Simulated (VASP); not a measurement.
This VASP 6.6.1 run on SiOs needs a look.

File INCAR:

```
  PREC = Accurate
  ENCUT = 520
  EDIFF = 1E-8
  ISMEAR = -1
  SIGMA = 0.1
  LREAL = F
  LASPH = T
  NELM = 91
  ALGO = Normal
  ISIF = 2
  LWAVE = F
  LCHARG = F
  GGA = RE
  LUSE_VDW = T
  AGGAC = 0.0
  LEFG = T
```

File KPOINTS:

```
regular mesh
0
Gamma
  4 4 4
```

The input POSCAR:

```
SiOs
1.0
    5.5516200000      0.0000000000      0.0000000000
    0.0000000000      5.5516200000      0.0000000000
    0.0000000000      0.0000000000      5.5516200000
Os Si
1 1
Direct
    0.0000000000      0.0000000000      0.0000000000
    0.5000000000      0.5000000000      0.5000000000
```

Potentials or basis: VASP PAW PBE potentials, release 64 (Os, Si).

The run is started by

```console
$ cat potpaw_PBE.64/Os/POTCAR potpaw_PBE.64/Si/POTCAR > POTCAR
$ mpirun -np 1 vasp_std > vasp.out
```

OUTCAR:

```text
PREC = Accurate
   ENCUT = 520
   EDIFF = 1E-8
   ISMEAR = -1
   LREAL = F
   LASPH = T
   NELM = 91
   ISIF = 2
   GGA = RE

 ion  position               nearest neighbor table
   1  0.000  0.000  0.000-
   2  0.500  0.500  0.500-

  LATTYP: Found a simple cubic cell.
 ALAT       =     5.5516200000

  Lattice vectors:

 A1 = (   5.5516200000,   0.0000000000,   0.0000000000)
 A2 = (   0.0000000000,   5.5516200000,   0.0000000000)
 A3 = (   0.0000000000,   0.0000000000,   5.5516200000)

[... 201 lines left out ...]
  energy  without entropy=        1.4912971007  energy(sigma->0) =        1.18321539

Total vdW correction in eV:      3.4659496

 Electric field gradients (V/A^2)
---------------------------------------------------------------------
 ion       V_xx      V_yy      V_zz      V_xy      V_xz      V_yz
---------------------------------------------------------------------
   1       0.000     0.000    -0.000     0.000     0.000    -0.000
   2       0.000     0.000    -0.000     0.000    -0.000     0.000
---------------------------------------------------------------------

 Electric field gradients after diagonalization (V/A^2)
 (convention: |V_zz| > |V_xx| > |V_yy|)
----------------------------------------------------------------------
 ion       V_xx      V_yy      V_zz     asymmetry (V_yy - V_xx)/ V_zz
----------------------------------------------------------------------
   1       0.000     0.000    -0.000       0.001
   2       0.000    -0.000     0.000      -1.680
----------------------------------------------------------------------

           NMR quadrupolar parameters

 Cq : quadrupolar parameter    Cq=e*Q*V_zz/h
 eta: asymmetry parameters     (V_yy - V_xx)/ V_zz
 Q  : nuclear electric quadrupole moment in mb (millibarn)
----------------------------------------------------------------------
 ion       Cq(MHz)       eta       Q (mb)
----------------------------------------------------------------------
   1      -0.000       0.001       1.000
   2       0.000      -1.680       1.000
----------------------------------------------------------------------
```

On the terminal:

```text
POSCAR found type information on POSCAR OsSi
 POSCAR found :  2 types and       2 ions
 scaLAPACK will be used
[... 49 lines left out ...]

ion   1

ion   2
```

Problem. What happened, and what is wrong with the input?

Solution. Self-consistency was reached. The input holds a flaw that was put in on purpose: cell typed in bohr. The program doesn't stop on it, so the numbers can't be trusted though the run ends normally.

The VASP run behind this (2 atoms in its input) took 94 s of wall time on one MPI rank of AMD EPYC 9R45 (Zen 5). The host was shared, so the time is rough.
